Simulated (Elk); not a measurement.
## An inverse problem

Cell vectors (Å):

```
3.7500 0.0000 0.0000
0.0000 3.7500 0.0000
0.0000 0.0000 3.7500
```

| atom | a | b | c |
| --- | --- | --- | --- |
| X | 0.5000 | 0.5000 | 0.5000 |
| Zn | 0.0000 | 0.0000 | 0.0000 |

All numbers below come from LDA, all-electron APW+lo in Elk 11.2.3 with local patches, scalar-relativistic. k mesh 8×8×8, Fermi-Dirac smearing of 0.027 eV, RKmax 7.5, momentum cutoff 8 bohr⁻¹.

Directional Compton profiles J(p) of the electrons in bands (cores left out) of a crystal in the impulse approximation, Kohn-Sham momentum density, no correlation correction, a cell; Cartesian axes as in the cell vectors.

- Directions: 100, 110, 111

```
momentum (bohr⁻¹)  profile first (bohr)
                0                 10.28
             0.25                  9.86
              0.5                 8.427
             0.75                  6.22
                1                 4.591
             1.25                 3.434
              1.5                 2.814
             1.75                 2.348
                2                 2.001
             2.25                 1.742
              2.5                 1.486
             2.75                 1.262
                3                 1.072
             3.25                  0.89
              3.5                 0.726
             3.75                 0.599
                4                 0.486
```

Problem. All X atoms are one element. Which one was computed?

Solution. La; the crystal is LaZn (Pm-3m).

Known limits: this read-out of Elk was held against a second program or published values on a few crystals only; momentum cutoff trims the tails of tight shells; anisotropy of a metal carries mesh noise.

Run time: the Elk run behind this (2 atoms in its input, one SCF iteration) took 91 s of wall time on one thread of Arm Neoverse V1. Launch command: `OMP_NUM_THREADS=1 elk`. The host was shared with other jobs, which can slow a run.
